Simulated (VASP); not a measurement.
ErAg under changes of volume

One of the cells (23.283 Å³/atom); the others are scaled copies at fixed shape and fractional positions:

```
Er Ag
1.0
     3.59767    0.00000    0.00000
     0.00000    3.59767    0.00000
     0.00000    0.00000    3.59767
Er Ag
1 1
Direct
  0.50000 0.50000 0.50000
  0.00000 0.00000 0.00000
```

```yaml
Program: VASP 6.6.1
Functional: PBE
Potentials_or_basis: VASP PAW PBE potentials, release 64 (Er, Ag)
Cutoff: 520 eV
k_mesh: 8 × 8 × 8
Occupations: fermi-dirac, width 0.05 eV
Spin: collinear spin, ferromagnetic start
Starting_moments: "[3.0, 0.0] μB"
```

```tsv
volume (Å³/atom)	energy over the lowest point (meV/atom)	pressure (GPa)	moment (μB per cell)
21.457	?	?	?
21.913	58.03	7.9	2.54
22.370	38.15	6.2	2.53
23.283	11.63	3.3	2.51
23.739	4.15	2.0	2.50
24.196	0.00	0.9	2.50
```

What does the run at 21.457 Å³/atom give?

Energy over the lowest point 83.02 meV/atom; pressure 9.7 GPa; moment 2.55 μB per cell.

Worked out: A Birch-Murnaghan fit of order 3 (a polynomial in V^(-2/3)) to the other rows has its minimum at 24.60 Å³/atom, just outside them, with B0 = V·E''(V) = 53 GPa and B' = 4.4. It gives 82.90 meV/atom at 21.457 Å³/atom, against the run's 83.02, and -dE/dV = 9.7 GPa, against 9.7. A straight line through the other rows of the moment, of slope -0.0188 μB per Å³/atom, extrapolates to 2.55 μB, against the run's 2.55.

Energies are extrapolated to zero smearing.

Caveats: the magnetic or orbital state may not be the lowest; without U or exact exchange the f levels are misplaced, which can close gaps and shift moments and volumes.

Cost: 6 timed runs behind this (PBE equation of state; inputs of 2 atoms) took 2.7 to 4.6 min of wall time each (median 3.5 min), on one MPI rank of Intel Xeon Platinum 8259CL (Skylake/Cascade Lake). Launch command: `mpirun -np 1 vasp_std > vasp.out`. The hosts were shared with other jobs.
